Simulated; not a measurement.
## Re: the change of energy above lowest point and pressure with volume scale

Free energy against uniform scaling of the volume at fixed shape and fractions; periodic cell, basis, potentials, k mesh and filling as listed. The results are calculated, by an electronic-structure code.

The cell before it is scaled or strained (space group Fm-3m, No. 225):
```
CELL_PARAMETERS angstrom
0.00000 1.97500 1.97500
1.97500 0.00000 1.97500
1.97500 1.97500 0.00000
ATOMIC_POSITIONS crystal
Re 0.00000 0.00000 0.00000
```

Settings of every row: functional PBE; dispersion none; potentials PAW; wave cutoff 500 eV; density cutoff 2000 eV; k mesh 10x10x10; k shift 0x0x0; occupations fermi dirac; smearing width 0.1 eV; spin none.

Limits: coarse k mesh, up to 40 meV an atom off; no spin-orbit coupling, which can matter with elements this heavy.

| row | volume scale | V (Å³/atom) | energy above lowest point (meV/atom) | pressure (GPa) |
| --- | --- | --- | --- | --- |
| 1 | 0.9 | 13.867 | 112.1 | 34.12 |
| 2 | 0.925 | 14.252 | 46.3 | 20.87 |
| 3 | 0.95 | 14.637 | 10.3 | 9.39 |
| 4 | 0.975 | 15.022 | 0 | -0.58 |
| 5 | 1 | 15.407 | ? | ? |
| 6 | 1.025 | 15.793 | 43.4 | -16.7 |
| 7 | 1.05 | 16.178 | 91.5 | -23.17 |
| 8 | 1.075 | 16.563 | 154.1 | -28.77 |
| 9 | 1.1 | 16.948 | 229.2 | -33.59 |

Question: what energy above lowest point and pressure should row 5 give?

Worked fit of energy above lowest point. Take u = (V_r/V)^(2/3) − 1 with V_r = 15.407 Å³ an atom, which is twice the finite (Eulerian) strain; such expansions in the strain, on which the Birch-Murnaghan equation of state is built, carry the rest volume and the bulk modulus. The shown rows have u = 0.07273, 0.05332, 0.03477, 0.01701, -0.01636, -0.03203, -0.04709, -0.06157. Least squares give energy above lowest point = 11.99 − 1327.5 × u + 36397 × u² + 10716 × u³ meV/atom; a parabola predicts inner rows, each left out in turn, worse (root mean square 0.82 against 0.013 meV/atom). All shown rows lie on it to the printed digit. Its lowest point lies at u = 0.0181, or V = 15 Å³ an atom, and the curvature there gives the bulk modulus at fixed shape and fractions, B = (4/9)(1 + u)² E″(u)/V = 364 GPa. The withheld row has u = 0, so the fit gives 11.99 − 1327.5 × (0) + 36397 × (0)² + 10716 × (0)³ = 12.0 meV/atom.

The calculation gave 12 meV/atom. The fit meets it to the printed digit.

Worked fit of pressure. Take u = (V_r/V)^(2/3) − 1 with V_r = 15.407 Å³ an atom, which is twice the finite (Eulerian) strain; such expansions in the strain, on which the Birch-Murnaghan equation of state is built, carry the rest volume and the bulk modulus. The shown rows have u = 0.07273, 0.05332, 0.03477, 0.01701, -0.01636, -0.03203, -0.04709, -0.06157. Least squares give pressure = −9.205 + 481.96 × u + 1472.5 × u² + 1256 × u³ GPa; a parabola predicts inner rows, each left out in turn, worse (root mean square 0.097 against 0.0054 GPa). The rows lie off it by 0.00, 0.00, 0.00, -0.01, 0.00, 0.00, 0.00, 0.00. The pressure vanishes at u = 0.0181, or V = 15 Å³ an atom, and there the bulk modulus at fixed shape and fractions is B = −V dP/dV = (2/3)(1 + u) dP/du = 364 GPa. The withheld row has u = 0, so the fit gives −9.205 + 481.96 × (0) + 1472.5 × (0)² + 1256 × (0)³ = -9.21 GPa.

The calculation gave -9.21 GPa. The fit meets it to the printed digit.

Timing: 9 timed runs behind this took 0.34 to 0.48 s of wall time each (median 0.35 s), on one thread of Intel Xeon 6975P-C (Granite Rapids). The hosts were shared, and the program was a development build.
